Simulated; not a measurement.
# CSO: the effect of functional

The system is CSO.

```
CELL_PARAMETERS angstrom
2.65172 -3.69901 0.00000
2.65172 3.69901 0.00000
-0.94925 0.00000 4.22285
ATOMIC_POSITIONS crystal
S 0.31168 0.31168 0.99850
O 0.78374 0.78374 0.43643
C 0.58039 0.58039 0.24835
```

The cell comes from a database or a generator and needn't be the stable form of this composition.

The cell isn't the ideal one: volume scaled by 1.06.

Alike in all runs:

```yaml
Program: an electronic-structure code
Task: single point
Potentials_or_basis: all-electron LAPW, scalar-relativistic
Basis_error_allowed: 0.002 eV/atom
k_mesh: 7 × 7 × 7
Occupations: fermi-dirac, width 0.05 eV
Spin: no spin polarisation
```

```tsv
functional	cutoff	gap on the mesh (eV)	pressure (GPa)	largest force (eV/Å)
LDA	760 eV (chosen from the basis error)	?	?	?
PBEsol	757 eV (chosen from the basis error)	4.76	-3.8	2.99
r2SCAN	756 eV (chosen from the basis error)	5.21	-4.8	3.72
```

What does the run with functional LDA give?

gap on the mesh 4.65 eV; pressure -5.2 GPa; largest force 3.45 eV/Å.

Caveats: an odd mesh through Γ misses points on the zone boundary, where band edges often lie; forces of over 1 eV/Å show positions far from the minimum, so gaps and moduli don't describe the material at rest.

Wall time of the runs with 3 atoms in the input: r2SCAN single point, 2.2 min on 2 threads of Arm Neoverse V2; PBEsol single point, 2.4 min on 2 threads of Arm Neoverse V1; LDA single point, 2.4 min on 2 threads of Arm Neoverse V2. Each time covers all that its run computed. The hosts were shared, and the program was a development build.
